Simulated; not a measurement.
# ZrTi: relaxation of cell and atoms with PBEsol

Crystal: ZrTi.

```
Zr Ti
1.0
     3.11193    0.00000    0.00000
     0.00000    3.11193    0.00000
     0.00000    0.00000    4.19777
Zr Ti
1 1
Direct
  0.50000 0.50000 0.50000
  0.00000 0.00000 0.00000
```

The cell comes from a database or a generator and needn't be the stable form of this composition.

* Program: an electronic-structure code
* Task: relaxation of cell and atoms
* Functional: PBEsol
* Potentials or basis: built-in PAW
* Cutoff: 420 eV (not typed: the program's choice for these potentials)
* k mesh: 9 × 9 × 6
* Occupations: fermi-dirac, width 0.05 eV
* Spin: no spin polarisation
* Target pressure: 20 GPa
* Target pressure (GPa): 20

The relaxed volume is 16.67 Å³/atom. The relaxed cell is a = 2.972 Å, b = 2.972 Å, c = 3.775 Å, α = 90.00°, β = 90.00°, γ = 90.00° and the space group after relaxing (to 0.05 Å) is P4/mmm (No. 123). The energy change on relaxing (the enthalpy is what falls) is +147.0 meV/atom and the ionic steps are 9. The pressure after relaxing is 20.0 GPa and the band gap on the k mesh is none (metal or under the smearing width).

Step by step:
```
step  energy change (eV)  largest force (eV/Å)  volume (Å³)
   1              0.0000                0.0000        40.65
   2              0.1276                0.0000        34.99
   3              0.3263                0.0000        33.11
   4              0.2894                0.0000        33.39
   5              0.2807                0.0000        33.44
   6              0.2898                0.0000        33.36
   7              0.2921                0.0000        33.35
   8              0.2932                0.0000        33.34
   9              0.2939                0.0000        33.34
```

Final structure:
```
Zr Ti
1.0
     2.97155    0.00000    0.00000
     0.00000    2.97155    0.00000
     0.00000    0.00000    3.77537
Zr Ti
1 1
Direct
  0.50000 0.50000 0.50000
  0.00000 0.00000 0.00000
```

Levels at points of the mesh, in eV from the Fermi level:
```tsv
k point	band 10	band 11	band 12	band 13	band 14	band 15
(0.00, 0.00, 0.00)	-3.61	-2.90	0.66	0.66	1.74	2.39
(0.00, 0.00, -0.50)	-2.94	-1.28	-0.82	1.75	1.79	1.79
```

It took 14 s on 2 threads of Arm Neoverse V1, with other jobs on the host, peak memory 0.37 GiB.

Caveat: the volume moved by over 15 %; the plane-wave basis is chosen anew once the cell has moved, so the energies of steps on either side of that aren't comparable; the PAW data sets come from PBE, with cores solved anew for the run's functional, which leaves a small shift of forces and pressure.
